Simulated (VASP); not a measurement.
The system is MnPd.

```
CELL_PARAMETERS angstrom
2.87700 0.00000 0.00000
0.00000 2.87700 0.00000
0.00000 0.00000 3.58500
ATOMIC_POSITIONS crystal
Pd 0.50000 0.50000 0.50000
Mn 0.00000 0.00000 0.00000
```

- Program: VASP 6.6.1
- Task: single point
- Functional: PBE
- Potentials or basis: VASP PAW PBE potentials, release 64 (Pd, Mn_pv)
- Cutoff: 520 eV
- k mesh: 9 × 9 × 8
- Occupations: fermi-dirac, width 0.05 eV
- Spin: collinear spin, ferromagnetic start
- Starting moments: [0.0, 4.0] μB

On this cell: pressure 3.0 GPa; largest force under 0.003 eV/Å; net moment 4.38 μB per cell; site moments Pd +0.31; Mn +3.90 μB; band gap on the k mesh none (metal or under the smearing width).

The same run follows on a disturbed copy (atoms moved at random, drawn with an rms of 0.05 Å):

```
Pd Mn
1.0
     2.87700    0.00000    0.00000
     0.00000    2.87700    0.00000
     0.00000    0.00000    3.58500
Pd Mn
1 1
Direct
  0.50194 0.51187 0.49438
  0.00659 0.00600 0.99254
```

What changes?

The energy (extrapolated to zero smearing) moves by +0.5 meV/atom; pressure 3.1 GPa; largest force 0.095 eV/Å; net moment 4.38 μB per cell; site moments Pd +0.31; Mn +3.90 μB; band gap on the k mesh none (metal or under the smearing width).

Forces in eV/Å, atoms in the order of the input:
```
Pd   0.053 -0.067 -0.041
Mn  -0.053  0.067  0.041
```

Stress tensor (GPa, compression positive):
```
 4.72 -0.01 -0.01
-0.01  4.72  0.01
-0.01  0.01 -0.22
```

Cost: of two timed runs behind this (PBE single point; inputs of 2 atoms), the shorter took 64 s of wall time and the longer 3.6 min, on one MPI rank of Intel Xeon Platinum 8488C (Sapphire Rapids). Launch command: `mpirun -np 1 vasp_std > vasp.out`. The hosts were shared with other jobs, which can slow a run.
